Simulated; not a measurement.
Level of theory: DFT PBE, scalar-relativistic, plane waves, PAW, and for the lanthanide a 4f-in-core norm-conserving potential. Settings: cutoff 660 eV, Γ-centred meshes spaced at most about 0.3 Å⁻¹, and about 0.25 Å⁻¹ or finer for metals (2π included), Gaussian smearing. No spin polarisation.

Temperature and zero-point effects are left out.

Question: Which of these relaxed structures of PrBr3 is the lowest in energy?
A.

```
Pr Br
1.0
     5.83573    0.00000    0.00000
     0.00000    5.83573    0.00000
     0.00000    0.00000    5.83573
Pr Br
1 3
Direct
  0.50000 0.50000 0.50000
  0.00000 0.50000 0.50000
  0.50000 0.00000 0.50000
  0.50000 0.50000 0.00000
```

B.

```
Pr Br
1.0
     4.01002    0.00000    0.00000
     0.00000    4.01002    0.00000
     0.00000    0.00000    6.79958
Pr Br
1 3
Cartesian
  2.0050 2.0050 3.3998
  0.0000 0.0000 4.9562
  0.0000 0.0000 1.8434
  2.0050 2.0050 0.0000
```

Answer: A. The other, B, lies 0.48 eV/atom higher. Forms: A ReO3 type, Pm-3m; B P4/mmm. Counting Br atoms around Pr (those within 1.25 times the shortest such distance or 1.15 times the sum of covalent radii, 1.27 where that leaves under three): A has Pr 6; B has Pr 10. Both come from invented guesses. The lowest form computed isn't among them: it has space group P6_3/m (No. 176), 31.6 Å³/atom, is reached from a cell as deposited in COD and lies 88 meV/atom below the best shown.

Cells relaxed within their symmetry can be saddle points. Some types were kept out of the candidates beforehand, so the set may lack a known form.

The lanthanide is trivalent by construction, without f bands, f moments or other valences.
